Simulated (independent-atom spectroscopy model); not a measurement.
## Sr₂GeSe₄: microprobe k-ratios

Material: Sr₂GeSe₄, density 4.659 g/cm³ (from a cell in the Crystallography Open Database). Simulated microprobe data: single-scattering Monte Carlo (8000 tracks, Dirac elastic cross sections, Joy-Luo stopping), k-ratios against notional pure-element standards, absorption on the way out, no fluorescence or Coster-Kronig feeding. H to Be give no line.

Input settings:

```yaml
task: "epma"
elements: ["Sr", "Ge", "Se"]
counts: [2, 1, 4]
density: 4.659   # g/cm^3
beam_energy: 10.0   # keV
take_off_angle: 40   # deg
```

Beam 10 keV at normal incidence, take-off angle 40°.

```tsv
line	mass share (%)	k-ratio	k / mass fraction	escaping fraction	mean depth (nm)
Sr Lα	31.1	0.240	0.77	0.69	190
Ge Lα	12.9	0.124	0.96	0.79	200
Se Lα	56.0	0.504	0.90	0.78	200
```

Run: 0.43 s of CPU time on 1 thread of Intel(R) Xeon(R) Processor @ 2.60GHz (shared host), peak memory 0.87 GiB. The time includes the standards where they had not yet been cached.
